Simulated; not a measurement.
# InGaSe2: a trial structure relaxed

Where does InGaSe2 go from the start given, structure listed in a database for this formula (I4/mcm, No. 140)?

Method: DFT PBEsol, scalar-relativistic, plane waves, PAW.

**1. The starting structure**

It takes space group I4/mcm (No. 140, tetragonal). The conventional cell has a = 8.141 Å, b = 8.141 Å, c = 6.425 Å, α = 90.00°, β = 90.00°, γ = 90.00°. In (site symmetry 422) is surrounded by 2 In at 3.21 Å and 8 Se at 3.45 Å. Around Ga (site symmetry -42m) lie 4 Se at 2.46 Å. Se (site symmetry m2m) is surrounded by 2 Ga at 2.46 Å and 4 In at 3.45 Å.

Coordinates:

```xyz
8
Lattice="-4.0705 4.0705 3.2126 4.0705 -4.0705 3.2126 4.0705 4.0705 -3.2126" Properties=species:S:1:pos:R:3 pbc="T T T"
In    0.0000    0.0000    4.8190
In    0.0000    0.0000    1.6063
Ga    0.0000    4.0705    1.6063
Ga    4.0705    0.0000    1.6063
Se    1.3210    5.3916    0.0000
Se    2.7495   -1.3210    3.2126
Se    1.3210    2.7495    3.2126
Se    2.7495    1.3210    0.0000
```

**2. Probe: one point at the start**

Contents of input.yaml:

```yaml
crystal:
  lattice:
    - [-4.070546, 4.070546, 3.212646]
    - [4.070546, -4.070546, 3.212646]
    - [4.070546, 4.070546, -3.212646]
  atoms:
    - { symbol: In, position: [0.75, 0.75, 0.0] }
    - { symbol: In, position: [0.25, 0.25, 0.0] }
    - { symbol: Ga, position: [0.75, 0.25, 0.5] }
    - { symbol: Ga, position: [0.25, 0.75, 0.5] }
    - { symbol: Se, position: [0.662266, 0.162266, 0.824532] }
    - { symbol: Se, position: [0.337734, 0.837734, 0.175468] }
    - { symbol: Se, position: [0.837734, 0.662266, 0.5] }
    - { symbol: Se, position: [0.162266, 0.337734, 0.5] }
basis:
  ecutwfc: 420
kpoints:
  mp_grid: { grid: [4, 4, 4] }
hamiltonian:
  xc: pbesol
scf:
  occupations: { method: gaussian, width: 0.1 }
  lower_state_search: "off"
output:
  forces: true
  stress: true
  eigenvalues: true
```

Command:

```
$ dft run input.yaml --threads 1 --pin off --max-ram 2560MiB --backend cpu --events-out ev --progress --plain --runs-dir out
```

The log of the run, cut to the lines that bear on the results:

```text
Warning: RAYON_NUM_THREADS=1 ignored (pool sized by the plan → 1); use --threads N
[...]
Pseudopotentials: kind: paw
Pseudopotential: In, paw, valence charge 13, recommended cutoff 420 eV (normal), In.paw
Pseudopotential: Ga, paw, valence charge 13, recommended cutoff 420 eV (normal), Ga.paw
Pseudopotential: Se, paw, valence charge 16, recommended cutoff 420 eV (normal), Se.paw
Functional definition: PBEsol
[...]
Crystal: 8 atoms, lattice volume = 212.926 Å³
Basis set: ecut = 420 eV, 4119 PW (Γ), exchange–correlation on 90×90×90 points (8 copies of the dense FFT grid, shifted against one another)
Bands: 70, of which v1, the nominal top of the filled ones, is band 58 counted from 1 (57 counted from 0)
[...]
Entropy (-TS):   -0.002331 eV (-0.291 meV/atom)
Fermi energy:    7.218895 eV
[...]
--- Forces (eV/Å), atoms counted from 1 ---
  atom   1  In     0.00000000    -0.00000000     0.00000000
  atom   2  In     0.00000000    -0.00000000     0.00000000
  atom   3  Ga     0.00000000     0.00000000     0.00000000
  atom   4  Ga     0.00000000     0.00000000     0.00000000
  atom   5  Se    -0.10737095    -0.10737095     0.00000000
  atom   6  Se     0.10737095     0.10737095     0.00000000
  atom   7  Se    -0.10737095     0.10737095     0.00000000
  atom   8  Se     0.10737095    -0.10737095     0.00000000
[...]
--- Stress (GPa, compression-positive) ---
       -2.358052      -0.000000       0.000000
       -0.000000      -2.358052       0.000000
        0.000000       0.000000      -2.989782
  P = ⅓ Tr σ = -2.5686 GPa (-25.686 kbar)
--- Band table (eV; the first three rows and the last of 13) ---
[...]
```

It took 14 s on 1 thread of Intel Xeon at 2.70GHz, shared host; peak memory 0.57 GiB.

From the probe: pressure -2.6 GPa, largest force 0.15 eV/Å, gap on this mesh 0.08 eV. By this gap the next run takes a mesh of 8×8×8 and a smearing of 0.01 eV.

[end of part 1 of 3]
